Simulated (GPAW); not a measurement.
# CsH (Fm-3m) in GPAW: single point with PBE

Aim: the single point of CsH with PBE.

All numbers are computed with GPAW 26.7.0; they aren't measurements. Logs are shortened: lines on timing, memory, paths and dates and some standing lists are left out, and cuts for length are marked. The log counts tension as positive stress, the text compression.

### Step 1. Starting point

It takes space group Fm-3m (No. 225, cubic). Conventional cell: a = 6.376 Å, b = 6.376 Å, c = 6.376 Å, α = 90.00°, β = 90.00°, γ = 90.00°. Cs (site symmetry m-3m) has 6 H at 3.19 Å as nearest neighbours. Around H (site symmetry m-3m) lie 6 Cs at 3.19 Å.

### Step 2. Single point, PBE

run.py reads:

```python
from ase.io import read
from gpaw import PW
from gpaw.dft import DFT

atoms = read('CsH.cif')

dft = DFT(atoms,
          mode=PW(600),
          xc='PBE',
          kpts={'size': (7, 7, 7), 'gamma': True},
          occupations={'name': 'fermi-dirac', 'width': 0.05},
          nbands=13,
          convergence={'density': 1e-05, 'energy': 1e-05},
          maxiter=150,
          txt='gpaw.txt')
print(f'Energy: {dft.calculate_energy():.6f} eV')
print('Forces (eV/A):')
print(dft.calculate_forces().round(4))
print('Stress (eV/A^3):', dft.calculate_stress().round(6))
dft.write_gpw_file('gs.gpw')
```

CsH.cif reads:

```cif
data_CsH
_cell_length_a 4.50851284
_cell_length_b 4.50851284
_cell_length_c 4.50851284
_cell_angle_alpha 60.00000000
_cell_angle_beta 60.00000000
_cell_angle_gamma 60.00000000
_space_group_name_H-M_alt 'P1'
_space_group_name_Hall 'P 1'
_space_group_IT_number 1
loop_
_space_group_symop_operation_xyz
'x,y,z'
loop_
_atom_site_label
_atom_site_type_symbol
_atom_site_symmetry_multiplicity
_atom_site_Wyckoff_symbol
_atom_site_fract_x
_atom_site_fract_y
_atom_site_fract_z
_atom_site_occupancy
Cs1 Cs 1 a 0.0000000000 0.0000000000 0.0000000000 1
H1 H 1 a 0.5000000000 0.5000000000 0.5000000000 1
```

Potentials or basis: GPAW PAW data sets (gpaw-data 1.2.1), pw.

Launch:

```console
OMP_NUM_THREADS=1 python run.py
```

gpaw.txt:

```text
Diagonalizing LCAO Hamiltonian
Converting LCAO to pw mode

                    H

       Cs

Atoms  # Å, Bohr magnetons
|   | symbol |        x |        y |        z |    initial magnetic moments |
|---|--------|----------|----------|----------|-----------------------------|
| 0 |     Cs | 0.000000 | 0.000000 | 0.000000 | ( 0.0000,  0.0000,  0.0000) |
| 1 |      H | 4.508513 | 2.602991 | 1.840593 | ( 0.0000,  0.0000,  0.0000) |

Unit cell  # Å
| periodic |        x |        y |        z |  lengths |    angles |
|----------|----------|----------|----------|----------|-----------|
|      yes | 4.508513 | 0.000000 | 0.000000 | 4.508513 | 60.000000 |
|      yes | 2.254256 | 3.904487 | 0.000000 | 4.508513 | 60.000000 |
|      yes | 2.254256 | 1.301496 | 3.681185 | 4.508513 | 60.000000 |

Number of symmetries: 48
Symmetry operations  # r_c * U_cc + t_c -> r_c
|    | kind |            matrix            |
|----|------|------------------------------|
|  0 |  σ   |  1, 0, 0,  1, 0,-1,  1,-1, 0 |
|  1 |  C2  |  1, 0, 0,  1,-1, 0,  1, 0,-1 |
|  2 |  E   |  1, 0, 0,  0, 1, 0,  0, 0, 1 |
|  3 |  σ   |  1, 0, 0,  0, 0, 1,  0, 1, 0 |
|  4 |  C4  |  1, 0,-1,  1, 0, 0,  1,-1, 0 |
|  5 |  S6  |  1, 0,-1,  1,-1, 0,  1, 0, 0 |
|  6 |  σ   |  1, 0,-1,  0, 1,-1,  0, 0,-1 |
|  7 |  C3  |  1, 0,-1,  0, 0,-1,  0, 1,-1 |
|  8 |  S6  |  1,-1, 0,  1, 0, 0,  1, 0,-1 |
|  9 |  C4  |  1,-1, 0,  1, 0,-1,  1, 0, 0 |
| 10 |  C3  |  1,-1, 0,  0,-1, 1,  0,-1, 0 |
| 11 |  σ   |  1,-1, 0,  0,-1, 0,  0,-1, 1 |
| 12 |  σ   |  0, 1, 0,  1, 0, 0,  0, 0, 1 |
| 13 |  C4  |  0, 1, 0,  0, 1,-1, -1, 1, 0 |
| 14 |  C3  |  0, 1, 0,  0, 0, 1,  1, 0, 0 |
| 15 |  S6  |  0, 1, 0, -1, 1, 0,  0, 1,-1 |
| 16 |  C2  |  0, 1,-1,  1, 0,-1,  0, 0,-1 |
| 17 |  σ   |  0, 1,-1,  0, 1, 0, -1, 1, 0 |
| 18 |  S4  |  0, 1,-1,  0, 0,-1,  1, 0,-1 |
| 19 |  C4  |  0, 1,-1, -1, 1, 0,  0, 1, 0 |
| 20 |  C3  |  0, 0, 1,  1, 0, 0,  0, 1, 0 |
| 21 |  σ   |  0, 0, 1,  0, 1, 0,  1, 0, 0 |
| 22 |  S6  |  0, 0, 1,  0,-1, 1, -1, 0, 1 |
| 23 |  C4  |  0, 0, 1, -1, 0, 1,  0,-1, 1 |
| 24 |  S4  |  0, 0,-1,  1, 0,-1,  0, 1,-1 |
| 25 |  C3  |  0, 0,-1,  0, 1,-1,  1, 0,-1 |
| 26 |  C2  |  0, 0,-1,  0,-1, 0, -1, 0, 0 |
| 27 |  S6  |  0, 0,-1, -1, 0, 0,  0,-1, 0 |
| 28 |  S4  |  0,-1, 1,  1,-1, 0,  0,-1, 0 |
| 29 |  C4  |  0,-1, 1,  0, 0, 1, -1, 0, 1 |
| 30 |  C2  |  0,-1, 1,  0,-1, 0,  1,-1, 0 |
| 31 |  σ   |  0,-1, 1, -1, 0, 1,  0, 0, 1 |
| 32 |  C3  |  0,-1, 0,  1,-1, 0,  0,-1, 1 |
| 33 |  S6  |  0,-1, 0,  0, 0,-1, -1, 0, 0 |
| 34 |  S4  |  0,-1, 0,  0,-1, 1,  1,-1, 0 |
| 35 |  C2  |  0,-1, 0, -1, 0, 0,  0, 0,-1 |
| 36 |  C2  | -1, 1, 0,  0, 1, 0,  0, 1,-1 |
| 37 |  S6  | -1, 1, 0,  0, 1,-1,  0, 1, 0 |
| 38 |  S4  | -1, 1, 0, -1, 0, 1, -1, 0, 0 |
| 39 |  C3  | -1, 1, 0, -1, 0, 0, -1, 0, 1 |
| 40 |  S6  | -1, 0, 1,  0, 0, 1,  0,-1, 1 |
| 41 |  C2  | -1, 0, 1,  0,-1, 1,  0, 0, 1 |
| 42 |  C3  | -1, 0, 1, -1, 1, 0, -1, 0, 0 |
| 43 |  S4  | -1, 0, 1, -1, 0, 0, -1, 1, 0 |
| 44 |  C2  | -1, 0, 0,  0, 0,-1,  0,-1, 0 |
| 45 |  i   | -1, 0, 0,  0,-1, 0,  0, 0,-1 |
| 46 |  σ   | -1, 0, 0, -1, 1, 0, -1, 0, 1 |
| 47 |  C2  | -1, 0, 0, -1, 0, 1, -1, 1, 0 |

BZ-sampling:
  Number of BZ points: 343
  Number of IBZ points: 20

  Monkhorst-Pack size: [7, 7, 7]
  Monkhorst-Pack shift: [0, 0, 0]

K-points  # in reciprocal-cell coordinates
|     |                                coordinates |     weight |
|-----|--------------------------------------------|------------|
|   0 | (  0.00000000,   0.00000000,   0.00000000) | 0.00291545 |
|   1 | (  0.14285714,   0.14285714,   0.00000000) | 0.01749271 |
|   2 | (  0.14285714,   0.14285714,   0.14285714) | 0.02332362 |
|   3 | (  0.28571429,   0.14285714,   0.14285714) | 0.03498542 |
|   4 | (  0.28571429,   0.28571429,   0.00000000) | 0.01749271 |
|   5 | (  0.28571429,   0.28571429,   0.14285714) | 0.06997085 |
|   6 | (  0.28571429,   0.28571429,   0.28571429) | 0.02332362 |
|   7 | (  0.42857143,  -0.28571429,  -0.28571429) | 0.03498542 |
|   8 | (  0.42857143,   0.28571429,  -0.42857143) | 0.13994169 |
|   9 | (  0.42857143,   0.28571429,  -0.28571429) | 0.06997085 |
| ... |                                            |            |
|  19 | (  0.42857143,   0.42857143,   0.42857143) | 0.02332362 |

Plane wave coefficients: 2180
Cutoff: 600.0 eV

Spin-components: 1 (collinear spins)
Bands:           13
Projectors:      8
Spin-degeneracy: 2
Datatype:        complex128

Density:
  Valence electrons: 10.0
  Components: 1
  Grid points: [27 27 27]
  Charge: 0.0  # |e|

Potential:
  Grid points: [27 27 27]

species:
  Cs:
    name:    Caesium
    Z:       55.0
    valence: 9
    core:    46
    charge:  0.0  # [|e|]
    compensation charges:
      type: gauss
      rc: 0.33  # [Å]
      lmax: 2
    cutoffs:
      filter: 2.06  # [Å]
      core: 2.51  # [Å]
    projectors
    | kind |    occ | energy [eV] | rcut [Å] |
    |------|--------|-------------|----------|
    |   5s |  2.000 |     -26.706 |    1.164 |
    |   6s |  1.000 |      -2.085 |    1.164 |
    |   5p |  6.000 |     -13.523 |    1.058 |
    |    p |        |      13.688 |    1.058 |
    |    d |        |       0.000 |    1.058 |

    Using partial waves for Cs as LCAO basis

  H:
    name:    Hydrogen
    Z:       1.0
    valence: 1
    core:    0
    charge:  0.0  # [|e|]
    compensation charges:
      type: gauss
      rc: 0.15  # [Å]
      lmax: 2
    cutoffs:
      filter: 0.85  # [Å]
      core: 0.53  # [Å]
    projectors
    | kind |    occ | energy [eV] | rcut [Å] |
    |------|--------|-------------|----------|
    |   1s |  1.000 |      -6.494 |    0.476 |
    |    s |        |      20.717 |    0.476 |
    |    p |        |       0.000 |    0.476 |

    Using partial waves for H as LCAO basis

Reference energy: -211812.566648  # eV

eigensolver:
  PPCG
  Converge bands: occupied
  niter=2

density mixing:
  MSR1-Mixer
  Pratt-step length: 0.05
  Maximum mixing coefficient: 0.75
  Old densities: 10
  SVD Regularization: 0.005
  Good broyden scale: 1.0
  Trust region scale: 1.0
  Backstep threshold: 4.0
  History deletion threshold: 6.0
  Fourier metric: weight=20.0, sigma=0.015

occupation numbers:
  Fermi-Dirac:
    width: 0.0500  # eV

poisson solver:
  ecut: 4800.0  # eV

xc functional:
  name: PBE with 2 nearest neighbor stencil

convergence criteria:
- Maximum integral of absolute [dens]ity change: 1e-05 electrons / valence electron
- Maximum [total energy] change in last 3 cyles: 1e-05 eV / valence electron
- Maximum integral of absolute [eigenst]ate change: 4e-08 eV^2 / valence electron
maximum number of iterations: 150

SCF iterations
|iter     | |      energy | eigst |  dens |
|---------|-|-------------|-------|-------|
|iter:   1| |   -5.878654 | -0.91 |       |
|iter:   2| |   -5.645172 | -2.94 | -0.87 |
|iter:   3| |   -4.519558 | -1.51 | -0.90 |
|iter:   4| |   -4.522494 | -3.17 | -1.59 |
|iter:   5| |   -4.526401 | -3.69 | -1.86 |
|iter:   6| |   -4.526462 | -4.98 | -2.82 |
|iter:   7| |   -4.526471c| -6.09 | -3.36 |
|iter:   8| |   -4.526471c| -7.43c| -4.36 |
|iter:   9| |   -4.526471c| -7.79c| -4.93 |
|iter:  10| |   -4.526471c| -8.19c| -5.51c|
SCF steps: 10
Energy contributions relative to reference atoms: (reference = -211812.566648)

Energy contributions:
  Kinetic:           4.239808
  Coulomb:          -3.546011
  Zero:             -0.037094
  External:          0.000000
  Xc:               -5.183175
  Entropy:          -0.000000
  Spinorbit:         0.000000
  ----------------------------
  Free energy:      -4.526471
  Extrapolated:     -4.526471

Forces  # eV/Ang
|        x |       y |        z |
|----------|---------|----------|
| -0.00000 | 0.00000 |  0.00000 |  # Cs   0
|  0.00000 | 0.00000 | -0.00000 |  # H    1

Stress tensor  # eV/Ang^3
|         x |         y |         z |
|-----------|-----------|-----------|
| -0.001739 |  0.000000 |  0.000000 |
|  0.000000 | -0.001739 |  0.000000 |
|  0.000000 |  0.000000 | -0.001739 |

Writing to gs.gpw (mode='')

  __  _  _
 | _ |_)|_||  |
 |__||  | ||/\| - 26.7.0

Input parameters:
  mode=PW(ecut=600.0),
  convergence={'density': 1e-05, 'energy': 1e-05},
  kpts=MonkhorstPack(size=(7, 7, 7), gamma=True),
  maxiter=150,
  nbands=13,
  occupations=Occupations(name='fermi-dirac', width=0.05),
  xc=XC(name='PBE')
# Writing to gs.gpw (mode='')
```

It took 11 s on 1 thread of Intel Xeon Platinum 8488C (Sapphire Rapids), shared host; peak memory 0.16 GiB.

Results:

```yaml
Free_energy: -4.5265 eV
Pressure: 0.3 GPa
Band_gap_on_the_k_mesh: 2.57 eV, direct
```

Caveat: spin-orbit coupling is left out, which moves the levels of the heavy elements; an odd mesh through Γ misses points on the zone boundary, where band edges often lie.
